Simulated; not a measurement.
Structure: an 8-atom cell of InF₃ started from a crystallographic database, at its r2SCAN minimum. The symmetry is R-3c (No. 167, trigonal); a = 5.297 Å, c = 14.601 Å in the conventional setting, 14.78 Å³ an atom. In is surrounded by 6 F at 2.08 Å; F is surrounded by 2 In at 2.08 Å.

```xyz
8
Lattice="2.6485 1.5291 4.8670 -2.6485 1.5291 4.8670 0.0000 -3.0582 4.8670" Properties=species:S:1:pos:R:3 pbc="T T T"
In    0.0000    0.0000    0.0000
In    0.0000    0.0000    7.3005
F     0.7041    1.5291    8.5172
F    -1.6763   -0.1548    8.5172
F     0.9722   -1.3743    8.5172
F    -0.7041   -1.5291    6.0837
F     1.6763    0.1548    6.0837
F    -0.9722    1.3743    6.0837
```

3 runs of a plane-wave code on this cell differ in the functional (and in the settings that go with it). Levels are in eV from each run's valence top; v1 is the last filled band, c1 the first empty one.

Run A, mean stress -2.1 GPa (compression positive):

| point | v5 | v3 | v1 | c1 | c2 | c3 |
| --- | --- | --- | --- | --- | --- | --- |
| Γ | -0.56 | -0.39 | -0.01 | 9.28 | 15.67 | 15.97 |
| T | -0.85 | -0.41 | -0.41 | 11.93 | 11.93 | 17.20 |
| H₂ | -0.59 | -0.55 | -0.24 | 12.73 | 12.73 | 15.38 |

Run B, mean stress +0.5 GPa (compression positive):

| point | v5 | v3 | v1 | c1 | c2 | c3 |
| --- | --- | --- | --- | --- | --- | --- |
| Γ | -0.41 | -0.23 | -0.02 | 7.21 | 13.30 | 13.87 |
| T | -0.72 | -0.29 | -0.29 | 9.81 | 9.81 | 15.05 |
| H₂ | -0.45 | -0.38 | -0.17 | 10.54 | 10.54 | 13.32 |

Run C, mean stress 0.0 GPa (compression positive):

| point | v5 | v3 | v1 | c1 | c2 | c3 |
| --- | --- | --- | --- | --- | --- | --- |
| Γ | -0.27 | -0.11 | -0.05 | 5.13 | 10.89 | 11.79 |
| T | -0.60 | -0.18 | -0.18 | 7.63 | 7.63 | 12.85 |
| H₂ | -0.34 | -0.23 | -0.10 | 8.32 | 8.32 | 11.20 |

Task: Match the runs to r2SCAN, DDH-PBE0, PBE0.

Result: A is DDH-PBE0, B is PBE0, C is r2SCAN. In order of the gap: r2SCAN 5.13, PBE0 7.21, DDH-PBE0 9.28 eV. The stress vanishes for r2SCAN, which relaxed the cell.

The values are computed, spin-unpolarised, and not measurements.

No spin-orbit coupling is included; it can move band edges with weight on the heavy atoms by tenths of an eV.

The program warns that its thresholds are loose for a hybrid's stress.

The meshes of the hybrids are coarse, so their gaps aren't converged to the digits shown.

Cost: 7 timed runs behind this (inputs of 8 atoms) needed 4.3 s to 2 min of wall time each (median 53 s), on 4 threads of Arm Neoverse V1. Of these: PBE band structure, 4.3 s; r2SCAN single point, 6.7 s; PBE relaxation, 27 s; r2SCAN relaxation, 53 s; PBE0 single point, 97 s. Launch command: `dft run input.yaml --threads 4 --pin off --max-ram 7372MiB --backend cpu --events-out ev --progress --plain --runs-dir out`. Each time covers all that its run computed. The hosts were shared, and the program was a development build.
